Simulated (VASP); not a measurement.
**SrZrO3: single point with PBEsol**

SrZrO3:

```
CELL_PARAMETERS angstrom
4.13212 0.00000 0.00000
0.00000 4.13212 0.00000
0.00000 0.00000 4.13212
ATOMIC_POSITIONS crystal
Sr 0.50000 0.50000 0.50000
Zr 0.00000 0.00000 0.00000
O 0.00000 0.50000 0.00000
O 0.00000 0.00000 0.50000
O 0.50000 0.00000 0.00000
```

Measurements of this composition are mostly on another form, of space group No. 62.

```
Program                : VASP 6.6.1
Task                   : single point
Functional             : PBEsol
Potentials or basis    : VASP PAW PBE potentials, release 64 (Sr_sv, Zr_sv, O)
Cutoff                 : 520 eV
k mesh                 : 6 × 6 × 6
Occupations            : gaussian, width 0.5 eV
Spin                   : no spin polarisation
Further INCAR settings : ALGO = Normal; EDIFF = 1e-06; NBANDS = 28
```

* Pressure: 0.2 GPa
* Band gap on the k mesh: 3.29 eV, indirect (least direct gap 3.56 eV)

Levels at points of the mesh, in eV from the valence-band top:
```
           k point  band 17  band 18  band 19  band 20  band 21  band 22  band 23  band 24
(0.00, 0.00, 0.00)    -1.03    -0.28    -0.28    -0.28     3.29     3.29     3.29     4.49
(0.50, 0.00, 0.00)    -1.89    -1.69    -0.42    -0.42     3.74     5.93     5.93     6.34
(0.50, 0.50, 0.00)    -1.45    -1.45    -0.71    -0.07     5.92     5.92     6.61     6.63
(0.50, 0.50, 0.50)    -3.51     0.00     0.00     0.00     6.09     6.09     6.09     7.35
```

It took 31 s on 1 thread of Intel(R) Xeon(R) Platinum 8259CL CPU @ 2.50GHz (Skylake/Cascade Lake), on a shared host, peak memory 0.2 GiB.

Caveat: the PAW data sets were made with another functional, which shifts forces and pressure a little. A k mesh can miss the band edges.
